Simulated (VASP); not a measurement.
CsH: single point with PBE

Crystal: CsH.

```
Cs H
1.0
     0.00000    3.18800    3.18800
     3.18800    0.00000    3.18800
     3.18800    3.18800    0.00000
Cs H
1 1
Direct
  0.00000 0.00000 0.00000
  0.50000 0.50000 0.50000
```

```
Program                : VASP 6.6.1
Task                   : single point
Functional             : PBE
Potentials or basis    : VASP PAW PBE potentials, release 64 (Cs_sv_GW, H_GW)
Cutoff                 : 450 eV
k mesh                 : 4 × 4 × 4
Occupations            : gaussian, width 0.02 eV
Spin                   : no spin polarisation
Further INCAR settings : ALGO = Normal; EDIFF = 1e-06
```

The pressure is 0.1 GPa. The band gap on the k mesh is 2.33 eV, direct.

Levels at points of the mesh, in eV from the valence-band top:
| k point | band 3 | band 4 | band 5 | band 6 | band 7 | band 8 |
| --- | --- | --- | --- | --- | --- | --- |
| (0.00, 0.00, 0.00) | -7.88 | -7.88 | -1.69 | 5.24 | 5.24 | 5.24 |
| (0.50, 0.00, 0.00) | -7.97 | -7.97 | 0.00 | 2.33 | 4.79 | 4.79 |
| (0.50, 0.50, 0.00) | -8.15 | -8.15 | -1.14 | 3.21 | 5.69 | 8.00 |

Run time: 16 s on 1 thread of Intel(R) Xeon(R) Platinum 8259CL CPU @ 2.50GHz (Skylake/Cascade Lake) (shared host), peak memory 0.18 GiB.

Caveat: the k mesh is coarse (spacing up to 0.43 Å⁻¹), so the values aren't converged; spin-orbit coupling is left out, which moves the levels of the heavy elements. A k mesh can miss the band edges.
